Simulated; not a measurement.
A plane-wave DFT run (scalar-relativistic PAW potentials unless the input names others): input and command.

```yaml
crystal:
  lattice:
    - [-1.651806715, 1.651806715, 5.6146850729]
    - [1.651806715, -1.651806715, 5.6146850729]
    - [1.651806715, 1.651806715, -5.6146850729]
  atoms:
    - { symbol: Xx, position: [0.7502032126, 0.7502032126, 0.0] }
    - { symbol: Nb, position: [0.5002032126, 1.0002032126, 0.5] }
    - { symbol: P, position: [0.3324253624, 0.3324253624, 0.0] }
    - { symbol: P, position: [0.0824253624, 0.5824253624, 0.5] }
basis:
  ecutwfc: 420
kpoints:
  mp_grid: { grid: [18, 18, 18] }
hamiltonian:
  xc: lda
scf:
  occupations: { method: gaussian, width: 0.1 }
  max_iter: 100
output:
  forces: true
  eigenvalues: true
  stress: true
```

```bash
dft run input.yaml --threads 1 --pin off --max-ram 2560MiB --backend cpu --events-out ev --progress --plain --runs-dir out
```

Task: What will the program do with this input?

Result: The program refuses it, because of an unknown element (crystal.atoms[0].symbol: "Nb" → "Xx"). With the sound run's settings it is accepted.

Abridged log:
```
Error: YAML parse error: error: line 7 column 17: `Xx` is not an element symbol (H … Og, case-exact)
 --> <input>:7:17
  |
5 |     - [1.651806715, 1.651806715, -5.6146850729]
6 |   atoms:
7 |     - { symbol: Xx, position: [0.7502032126, 0.7502032126, 0.0] }
  |                 ^ `Xx` is not an element symbol (H … Og, case-exact)
8 |     - { symbol: Nb, position: [0.5002032126, 1.0002032126, 0.5] }
9 |     - { symbol: P, position: [0.3324253624, 0.3324253624, 0.0] }
  |
```